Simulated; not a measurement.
A run of the program:

File input:

```
crystal:
  lattice:
    - [3.882356, 0.0, 0.0]
    - [0.0, 3.882356, 0.0]
    - [0.0, 0.0, 3.882356]
  atoms:
    - { symbol: Te, position: [0.5, 0.5, 0.5] }
    - { symbol: In, position: [0.0, 0.0, 0.0] }
hamiltonian:
  xc: { exchange: pbe, correlation: pbe, exx: { coeff: 0.25, omega: 0.6 } }
  pseudopotentials: { kind: paw }
kpoints:
  mp_grid: { grid: [4, 4, 4] }
scf:
  occupations: { method: fermi_dirac, width: 0.05 }
output:
  forces: true
  stress: true
  eigenvalues: true
  write_density: true
  write_potential: true
  elf: true
  volumetric_format: npy
```

Hardware: 1 × NVIDIA H100 80GB HBM3 with 2 threads of AMD EPYC 7R13 Processor (Zen 3) (shared host).

Problem. How long does it take, and how much memory?

Solution. It took 7.7 s on 1 × NVIDIA H100 80GB HBM3 with 2 threads of AMD EPYC 7R13 Processor (Zen 3), on a shared host, peak memory 1.7 GiB. Counts: scf iterations 15, plane waves 1189, k points 10, bands 19.
